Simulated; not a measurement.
Crystal: VO2.

```
CELL_PARAMETERS angstrom
6.01500 -1.84650 0.00000
6.01500 1.84650 0.00000
-1.78036 0.00000 6.16820
ATOMIC_POSITIONS crystal
V 0.09800 0.09800 0.70000
V 0.90200 0.90200 0.30000
V 0.19500 0.19500 0.27500
V 0.80500 0.80500 0.72500
O 0.26200 0.26200 0.62700
O 0.73800 0.73800 0.37300
O 0.06600 0.06600 0.40500
O 0.93400 0.93400 0.59500
O 0.13700 0.13700 0.00900
O 0.86300 0.86300 0.99100
O 0.35800 0.35800 0.27100
O 0.64200 0.64200 0.72900
```

```yaml
Program: an electronic-structure code
Task: relaxation of cell and atoms
Functional: revPBE
Dispersion: D3(BJ)
Potentials_or_basis: built-in PAW
Cutoff: "420 eV (not typed: the program's choice for these potentials)"
k_mesh: 8 × 8 × 5
Occupations: fermi-dirac, width 0.05 eV
Spin: collinear spin, ferromagnetic start
Starting_moments: "[2.0, 2.0, 2.0, 2.0, 0.0, 0.0, 0.0, 0.0, 0.0, 0.0, 0.0, 0.0] μB"
```

At the start: volume 11.42 Å³/atom.

How do energy, volume and symmetry change on relaxing?

It ends after 11 steps and the volume is 11.26 Å³/atom (-1.4 %); space group C2/m (No. 12, to 0.05 Å); moment 4.00 μB per cell.

Step by step:
```csv
step,energy change (eV),largest force (eV/Å),volume (Å³)
1,0.0000,3.1753,137.02
2,-0.6771,1.7908,137.15
3,-1.0493,0.3672,136.41
4,-1.1013,0.1256,135.70
5,-1.1098,0.0908,135.15
6,-1.1108,0.0135,135.22
7,-1.1109,0.0210,135.20
8,-1.1109,0.0025,135.21
9,-1.1046,0.0026,135.21
10,-1.1050,0.0034,135.12
11,-1.1047,0.0034,135.12
```

Final structure:
```cif
data_structure
_symmetry_space_group_name_H-M 'P 1'
_symmetry_Int_Tables_number 1
_cell_length_a 6.2409
_cell_length_b 6.2409
_cell_length_c 6.4084
_cell_angle_alpha 106.136
_cell_angle_beta 106.136
_cell_angle_gamma 34.461
_cell_volume 135.12
loop_
_atom_site_label
_atom_site_type_symbol
_atom_site_fract_x
_atom_site_fract_y
_atom_site_fract_z
_atom_site_occupancy
V1 V 0.10014 0.10014 0.70277 1
V2 V 0.89986 0.89986 0.29723 1
V3 V 0.19657 0.19657 0.27894 1
V4 V 0.80343 0.80343 0.72106 1
O1 O 0.26833 0.26833 0.65808 1
O2 O 0.73167 0.73167 0.34192 1
O3 O 0.05926 0.05926 0.36772 1
O4 O 0.94074 0.94074 0.63228 1
O5 O 0.13657 0.13657 0.00580 1
O6 O 0.86343 0.86343 0.99420 1
O7 O 0.36626 0.36626 0.29603 1
O8 O 0.63374 0.63374 0.70397 1
```

Caveat: the plane-wave basis is chosen anew once the cell has moved, so the energies of steps on either side of that aren't comparable; the pressure holds a Pulay correction of +0.7 GPa for the finite cutoff; the PAW data sets come from PBE, with cores solved anew for the run's functional, which leaves a small shift of forces and pressure.

Cost: the revPBE+D3(BJ) cell relaxation behind this (12 atoms in its input) took 15 min (wall time) on 4 threads of Intel Xeon at 2.5 GHz (Skylake/Cascade Lake), with a peak memory of 1.5 GiB. The command was `dft run input.yaml --threads 4 --pin off --max-ram 11264MiB --backend cpu --events-out ev --progress --plain --runs-dir out`. The host was shared, so the time is rough. The program was a development build.
